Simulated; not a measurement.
## AlGaN₂: strain energy, fitted

AlGaN₂, P3m1, a = 3.119 Å, c = 5.052 Å. The structure is a Materials Project entry; whether it is the stable form wasn't checked. The program: LDA, PAW, 420 eV, Γ-centred 12×12×6 mesh on 4 atoms, Gaussian smearing 0.02 eV; no spin polarisation. Series: strain along c alone, the other axes held, atoms relaxed; x is the strain in per cent. y is the free energy over the unstrained cell, V0 = 10.644 Å³/atom.

| x (%) | y (meV/atom) |
| --- | --- |
| -6.0 | ? |
| -4.0 | 21.76 |
| -2.0 | 5.44 |
| 0.0 | 0.00 |
| 2.0 | 5.21 |
| 4.0 | 20.58 |
| 6.0 | 45.44 |

Fit y = c2 x² + c3 x³ to the other rows, turn c2 into a modulus, and predict the missing energy.

Least squares on the rows shown. y = 1.3221 x² − 0.0098795 x³. In eV per unit strain² c2 is 13.22; this is C33 with relaxed ions (E = ½ C33 V0 ε²): 2 × 13.22 × 160.2 / (10.644) = 398 GPa. At x = -6.0 the fit asked for gives 49.73 meV/atom. The run gave 48.91 meV/atom, so the fit is 0.82 meV/atom too high, 1.7 % of the span of the series, against an rms of 0.04 meV/atom on the fitted rows. The row lies outside the fitted range. With a term in x⁴ added, a fit to the same known rows predicts 49.43 meV/atom, which recovers part of the miss; the known rows don't hold the rest.

Run times: 14 of the runs behind this (inputs of 4 atoms) needed 11 to 60 s of wall time each (median 17 s), on one thread of Arm Neoverse V1 or Intel Xeon at 2.5 GHz (Skylake/Cascade Lake). Among them: LDA single point, 12 s; LDA relaxation (6 runs), 30 to 60 s each. Each time covers all that its run computed. The hosts were shared, so the times are rough. The program was a development build.
